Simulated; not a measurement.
Input of a run:

Contents of input.yaml:

```yaml
crystal:
  lattice:
    - [3.85, 0.0, 0.0]
    - [-1.925, 3.3341978046, 0.0]
    - [0.0, 0.0, 5.2]
  atoms:
    - { symbol: Ca, position: [0.0, 0.0, 0.0] }
    - { symbol: Si, position: [0.6666666667, 0.3333333333, 0.6] }
    - { symbol: Si, position: [0.3333333333, 0.6666666667, 0.4] }
hamiltonian:
  xc: pbe0
  pseudopotentials: { kind: paw }
kpoints:
  mp_grid: { grid: [4, 4, 3] }
  band_path:
    path:
      - [[0.0, 0.0, 0.0], [0.5, 0.0, 0.0], [0.3333333333, 0.3333333333, 0.0], [0.0, 0.0, 0.0], [0.0, 0.0, 0.5], [0.5, 0.0, 0.5], [0.3333333333, 0.3333333333, 0.5], [0.0, 0.0, 0.5]]
      - [[0.5, 0.0, 0.5], [0.5, 0.0, 0.0]]
      - [[0.3333333333, 0.3333333333, 0.0], [0.3333333333, 0.3333333333, 0.5]]
    npoints: 4
scf:
  occupations: { method: fermi_dirac, width: 0.05 }
  n_extra_bands: 7
output:
  forces: true
  stress: true
  eigenvalues: true
  fatbands: false
```

Potentials or basis: built-in PAW.

Run with:

```sh
$ dft run input.yaml --threads 2 --pin off --max-ram 5632MiB --backend cpu --events-out ev --progress --plain --runs-dir out
```

Task: What does it give for the largest force?

Result: 0.994 eV/Å.

Task: What does it give for the pressure?

Result: -1.6 GPa.

Task: Predict the band gap along the path.

Result: None (metal or under the smearing width).

Forces on the atoms (eV/Å):
```
Ca   0.000  0.000  0.000
Si   0.000  0.000 -0.994
Si   0.000  0.000  0.994
```

Caveat: the k mesh is coarse (spacing up to 0.47 Å⁻¹), so the values aren't converged, least of all with exact exchange; the PAW data sets come from PBE, with cores solved anew for the run's functional, which leaves a small shift of forces and pressure; the thresholds are loose for stress.

Timing: the PBE0 band structure behind this (3 atoms in its input) took 53 s of wall time on 2 threads of Intel Xeon 6975P-C (Granite Rapids), with a peak memory of 0.69 GiB. The host was shared with other jobs. The program was a development build.
